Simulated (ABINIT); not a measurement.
In2Au:

```
Au In
1.0
     0.00000    3.25100    3.25100
     3.25100    0.00000    3.25100
     3.25100    3.25100    0.00000
Au In
1 2
Direct
  0.00000 0.00000 0.00000
  0.75000 0.75000 0.75000
  0.25000 0.25000 0.25000
```

* Program: ABINIT 10.8.3 (patched build)
* Task: single point
* Functional: PBE
* Potentials or basis: JTH PAW PBE v2.0
* Cutoff: 599 eV
* k mesh: 7 × 7 × 7
* Occupations: fermi-dirac, width 0.05 eV
* Spin: no spin polarisation

On this cell: pressure 5.9 GPa; largest force zero by symmetry; band gap on the k mesh none (metal or under the smearing width).

The same run follows on a disturbed copy (atoms moved at random, drawn with an rms of 0.05 Å):

```xyz
3
Lattice="0.0000 3.2510 3.2510 3.2510 0.0000 3.2510 3.2510 3.2510 0.0000" Properties=species:S:1:pos:R:3 pbc="T T T"
Au    0.0200    0.0297    0.0156
In    4.9081    4.8397    4.9181
In    1.5866    1.5791    1.6154
```

Q: What changes?

A: The energy (extrapolated to zero smearing) moves by +11.1 meV/atom; pressure 6.2 GPa; largest force 0.543 eV/Å; band gap on the k mesh none (metal or under the smearing width).

Forces on the atoms (eV/Å):
```
Au  -0.207 -0.497 -0.074
In  -0.126  0.200 -0.160
In   0.333  0.297  0.234
```

Stress tensor (GPa, compression positive):
```
6.32 0.85 0.17
0.85 6.08 1.00
0.17 1.00 6.32
```

Of two timed runs behind this (PBE single point; inputs of 3 atoms), the shorter took 2.5 min of wall time and the longer 20 min, on one thread of AMD EPYC 7571. Launch command: `abinit run.abi > log 2>&1`. The hosts were shared with other jobs.
